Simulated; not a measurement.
# RbNbO$_{3}$: moving Rb off its site

RbNbO$_{3}$, Amm2, a = 3.992 Å, b = 5.822 Å, c = 5.864 Å (as given, not relaxed at this level: 5.9 GPa, forces to 0.72 eV/Å). The structure is a COD entry; whether it is the stable form wasn't checked. The program: PBE, PAW, 420 eV, Γ-centred 8×8×8 mesh on 5 atoms, Gaussian smearing 0.05 eV; no spin polarisation.

```yaml
crystal:
  lattice:
    - [3.99152, 0.00000, 0.00000]
    - [0.00000, 2.91115, 2.93197]
    - [0.00000, -2.91115, 2.93197]
  atoms:
    - { symbol: Rb, position: [0.00000, 0.00000, 0.00000] }
    - { symbol: Nb, position: [0.50000, 0.52060, 0.52060] }
    - { symbol: O, position: [0.00000, 0.46440, 0.46440] }
    - { symbol: O, position: [0.50000, 0.49060, 0.96320] }
    - { symbol: O, position: [0.50000, 0.96320, 0.49060] }
```

Atom 1 (Rb) moves by x along the unit vector (0.000, 0.000, 1.000), with its periodic images; all else is held. y is the free energy of the cell over the start, F the force along the path summed over the moved atoms.

| x (Å) | y (meV) | F (eV/Å) |
| --- | --- | --- |
| -0.500 | 665.2 | 2.93 |
| -0.375 | ? | ? |
| -0.250 | 150.0 | 1.28 |
| -0.125 | 32.6 | 0.60 |
| 0.000 | 0.0 | -0.09 |
| 0.125 | 57.3 | -0.85 |
| 0.250 | 219.8 | -1.79 |
| 0.375 | 516.7 | -3.02 |
| 0.500 | 994.8 | -4.72 |

Task: Fit y = c1 x + c2 x² + c3 x³ to the energies of the other rows, give the force constant, and predict energy and force of the missing row.

Result: Least squares on the rows shown. y = 46.779 x + 3276.3 x² + 1104.4 x³. The force constant is 2 c2 = 6.55 eV/Å², for the cell as given, at 5.9 GPa (for all images moving together, not for a lone atom). The force −dy/dx at the missing row is 1.94 eV/Å (computed 2.04). With a term in x⁴ added, the coefficient of x² becomes 2822, 14 % less, which shows how far this figure hangs on the form. At x = -0.375 the fit asked for gives 384.9 meV. The run gave 356.6 meV, so the fit is 28.3 meV too high, within twice the rms miss on the fitted rows (15.3 meV).

Timing: 9 of the runs behind this (PBE single point; inputs of 5 atoms) took 9.2 to 10 s of wall time each (median 9.4 s), on one thread (processor not recorded). The program was a development build.
